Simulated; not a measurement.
A 2-atom cell of LiCl (Fm-3m) from a materials database, relaxed with r2SCAN: the symmetry is Fm-3m (No. 225, cubic); conventional cell a = 5.112 Å, 16.70 Å³ an atom. Li is surrounded by 6 Cl at 2.56 Å; Cl is surrounded by 6 Li at 2.56 Å. One-shot G0W0@PBE on a 6×6×6 mesh (contour deformation, no spin-orbit coupling), from a PBE gap of 6.387 eV over the mesh points (the G0W0 gap is direct on the mesh); the number N of bands summed and the screening cutoff rise together. Spin-unpolarised throughout; all numbers are computed.

| N | cutoff (eV) | 1000/N | G0W0 gap (eV) |
| --- | --- | --- | --- |
| 104 | 120 | 9.615 | 8.808 |
| 252 | 220 | 3.968 | 8.950 |

Lay a straight line in 1000/N through these rows.
The slope is -0.0251 eV per unit of 1000/N and the intercept 9.050 eV.

Predict the gap at N = 459 (300 eV).
9.050 + (-0.0251) × 2.179 = 8.995 eV; the run gives 8.996 eV, +0.001 eV from the line.

With that run's result added, what limit do the last two rows suggest?
Their slope is (8.996 − 8.950)/(2.179 − 3.968) = -0.0257, which meets 1/N = 0 at 9.05 eV, against 9.050 eV from the first line. The two lines nearly agree; the k mesh isn't extrapolated.

Timing: 3 timed runs behind this (inputs of 2 atoms) needed 17 to 47 s of wall time each, on one NVIDIA H100 GPU, with 2 threads of AMD EPYC 7R13 (Zen 3). The hosts were shared with other jobs. The program was a development build.
